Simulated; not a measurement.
Take a crystal in which Pt has been replaced by Pd on all its sites, with the cell rescaled by a rough guess (in some cases also distorted within its space group) and nothing relaxed:

```cif
data_structure
_symmetry_space_group_name_H-M 'P 1'
_symmetry_Int_Tables_number 1
_cell_length_a 3.8884
_cell_length_b 3.8884
_cell_length_c 3.8884
_cell_angle_alpha 90.000
_cell_angle_beta 90.000
_cell_angle_gamma 90.000
_cell_volume 58.79
loop_
_atom_site_label
_atom_site_type_symbol
_atom_site_fract_x
_atom_site_fract_y
_atom_site_fract_z
_atom_site_occupancy
Sc1 Sc 0.00000 0.00000 0.00000 1
Pd1 Pd 0.00000 0.50000 0.50000 1
Pd2 Pd 0.50000 0.00000 0.50000 1
Pd3 Pd 0.50000 0.50000 0.00000 1
```

Computed with an electronic-structure code, DFT PBEsol, scalar-relativistic, plane waves, PAW.

Plane waves to 420 eV, a k mesh through Γ of 12×12×12 on the computed 4-atom cell and Gaussian smearing (0.10 eV); no spin polarisation.

Q: Will this cell want to expand or contract, and how hard?

A: The pressure is 7.7 GPa (positive in compression), so the cell would expand.

Q: Is it a metal on this mesh?

A: Yes, a band crosses the Fermi level.

Q: What is its energy against the elements in their standard states?

A: -0.849 eV/atom at this unrelaxed geometry, with the elements in the same functional.

Cost: 3 timed runs behind this took 1.6 to 20 s of wall time each, on 1 to 4 threads (processor not recorded). Of these: PBEsol single point, 20 s on one thread. Launch command of the longest: `dft run input.yaml --threads 1 --pin off --max-ram 1331MiB --backend cpu --events-out ev --progress --plain --runs-dir out`. The program was a development build.
